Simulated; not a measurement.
**Random displacements in GeSe2**

Method: DFT PBE, scalar-relativistic, plane waves, PAW. Cutoff 420 eV, Γ-centred 6×6×6 k-points, Gaussian smearing of 0.05 eV. No spin polarisation. Energies are free energies at this smearing, counted from the undisturbed cell; pressure is positive in compression.

Zero of the scan (as given, not relaxed at this level; this form isn't the usual structure):

```
Ge Se
1.0
    -2.96832    2.96832    4.78565
     2.96832   -2.96832    4.78565
     2.96832    2.96832   -4.78565
Ge Se
2 4
Direct
  0.75000 0.25000 0.50000
  0.00000 0.00000 0.00000
  0.63704 0.62500 0.51204
  0.37500 0.88704 0.01204
  0.87500 0.36296 0.98796
  0.11296 0.12500 0.48796
```

The atoms are displaced (Å, in the unstrained cell):

```
atom ux uy uz
 Ge1  -0.087   0.103  -0.217
 Ge2  -0.060   0.044  -0.096
 Se3   0.059   0.073   0.059
 Se4  -0.030  -0.276   0.075
 Se5   0.138   0.136   0.154
 Se6  -0.020  -0.079   0.024
```

Strain (Voigt, engineering shear): (-0.0064, 0.0263, 0.0172, 0.0128, -0.0300, 0.0351).

What are the energy change, the stress and the forces?

ΔE = 101.5 meV/atom; stress (xx, yy, zz, yz, xz, xy; compression positive) (-0.07, 0.98, 0.47, 1.48, -0.78, -0.15) GPa; gap on the mesh 0.72 eV.
```
atom Fx (eV/Å) Fy Fz
 Ge1       0.63  -0.78   0.51
 Ge2       1.40  -0.44   0.70
 Se3      -1.10  -0.70  -1.01
 Se4      -0.07   1.48   0.55
 Se5      -1.16  -0.40  -0.38
 Se6       0.29   0.84  -0.37
```

Cost: 1 run of about 1.8 core-minutes, on Arm Neoverse V2 (shared hosts).